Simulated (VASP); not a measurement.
A run of VASP 6.6.1 is set up as follows.

Contents of INCAR:

```
PREC = Accurate ; ENCUT = 520
EDIFF = 1E-6 ; ISMEAR = 0
SIGMA = 0.1 ; LREAL = False
LASPH = True ; NELM = 100
ALGO = Fast ; ISIF = 2
LWAVE = False ; LCHARG = False
GGA = PE ; NBANDS = 18
```

File KPOINTS:

```
regular mesh
0
Gamma
  16 16 16
```

POSCAR

```
TaAl3
1.0
   -1.9480899641      1.9480899641      4.3275435516
    1.9480899641     -1.9480899641      4.3275435516
    1.9480899641      1.9480899641     -4.3275435516
Ta Al
1 3
Direct
    0.5000000000      0.5000000000      0.0000000000
    0.0000000000      0.0000000000      0.0000000000
    0.7500000000      0.2500000000      0.5000000000
    0.2500000000      0.7500000000      0.5000000000
```

Potentials or basis: VASP PAW PBE potentials, release 64 (Ta_pv, Al).

Command:

```console
$ cat potpaw_PBE.64/Ta_pv/POTCAR potpaw_PBE.64/Al/POTCAR > POTCAR
$ mpirun -np 1 vasp_std > vasp.out
```

**Question.** What does it give for the band gap on the k mesh?

**Answer.** None (metal or under the smearing width).

**Question.** Estimate the pressure.

**Answer.** -3.7 GPa.

The run has no spin-orbit coupling, so splittings on Ta are missing.

Cost: the PBE single point behind this (4 atoms in its input) needed 9.9 min of wall time on one MPI rank of Intel Xeon Platinum 8488C (Sapphire Rapids). The host was shared with other jobs, which can slow a run.
